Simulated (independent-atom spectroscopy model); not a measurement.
# X-ray fluorescence of LiInSi₂O₆

Material: LiInSi₂O₆, density 3.887 g/cm³ (from a DFT-relaxed cell). Simulated primary fluorescence of a thick homogeneous sample (Sherman equation, xraylib cascade cross sections); no secondary enhancement or detector response. Only a fixed set of main lines is modelled (Kα, Kβ; from Sc Lℓ, Lη, Lα, Lβ1-4,6,15, Lγ1-3; from Gd Mα and Mβ, which are rough), and Siegbahn partners within 80 eV are merged at their weighted mean. Lines under 1 keV or 0.3 % are left out.

Input settings:

```yaml
task: "xrf"
elements: ["Li", "In", "Si", "O"]
counts: [1, 1, 2, 6]
density: 3.887   # g/cm^3
photon_energy: 15.0   # keV
incidence_angle: 30   # deg
take_off_angle: 60   # deg
```

Conditions: 15 keV photons, incidence 30°, take-off 60° from the surface.

```
energy (keV)  assignment  relative intensity  depth (μm)
       1.740    Si Kα1,2                 6.0         1.6
       2.905       In Lℓ                 2.8         3.7
       3.112       In Lη                 1.1         4.4
       3.286    In Lα1,2               100.0         5.0
       3.487      In Lβ1                48.4         5.8
       3.559    In Lβ3,4                23.7         6.1
       3.608      In Lβ6                0.93         6.3
       3.714   In Lβ2,15                14.7         6.7
       3.922      In Lγ1                 3.7         4.0
       4.160    In Lγ2,3                 2.7         3.6
```

The depth is the 1/e sampling depth of each line in this geometry.

Question: How do the shares of the listed intensity compare with the atomic fractions?

Answer: In: 97.1 % of the intensity, 10.0 % of the atoms; Si: 2.9 % of the intensity, 20.0 % of the atoms. Excitation, fluorescence yield and absorption in the matrix differ from line to line. No peak is listed for Li, O (not excited, outside the range or under the cut).
